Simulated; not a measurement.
# TiPd$_{3}$: what symmetry allows forces and stress to be

```yaml
crystal:
  lattice:
    - [3.82000, 0.00000, 0.00000]
    - [0.00000, 3.82000, 0.00000]
    - [0.00000, 0.00000, 3.82000]
  atoms:
    - { symbol: Ti, position: [0.00000, 0.00000, 0.00000] }
    - { symbol: Pd, position: [0.03927, 0.50000, 0.50000] }
    - { symbol: Pd, position: [0.50000, 0.00000, 0.50000] }
    - { symbol: Pd, position: [0.50000, 0.50000, 0.00000] }
```

The calculation used an electronic-structure code, DFT PBE, scalar-relativistic, plane waves, PAW.

Plane waves to 420 eV, a k mesh through Γ of 10×10×10 on the computed 4-atom cell and Gaussian smearing (0.10 eV); no spin polarisation.

This distorted cell has space group P4mm, with 8 operations.

Question: Without a calculation: in which directions can each atom feel a force?

Answer: A force must be left unchanged by every operation that keeps its atom in place, so it lies in the space that those operations leave fixed. Atoms that the group maps onto each other feel forces of one size.
| atom | site symmetry | operations at the site | equivalent to atom | allowed force (Cartesian) |
| --- | --- | --- | --- | --- |
| Ti1 | 4mm | 8 | 1 | along (1.00, 0.00, 0.00) |
| Pd2 | 4mm | 8 | 2 | along (1.00, 0.00, 0.00) |
| Pd3 | 2mm. | 4 | 3 | along (1.00, 0.00, 0.00) |
| Pd4 | 2mm. | 4 | 3 | along (1.00, 0.00, 0.00) |

That leaves 3 independent force components of 12, tied by 1 condition that the forces sum to zero, so 2 remain. A relaxation in this cell that keeps the symmetry moves the atoms in these directions alone.

Question: And the stress tensor?

Answer: It must be invariant under the point group, which leaves 2 independent components: yz, xz, xy vanish; yy = zz.

Question: Do the computed values obey this?

Answer: Yes. Forces (eV/Å):
```
Ti1  0.055  0.000  0.000
Pd2 -2.329  0.000  0.000
Pd3  1.137  0.000  0.000
Pd4  1.137  0.000  0.000
```

Stress (GPa, compression positive, xx yy zz yz xz xy): 19.59 19.43 19.43 0.00 0.00 0.00. The program imposes the same operations on density, forces and stress, so this confirms the analysis and is no independent test of the calculation.

Timing: the PBE single point behind this (4 atoms in its input) took 17 s of wall time on one thread (processor not recorded). The program was a development build.
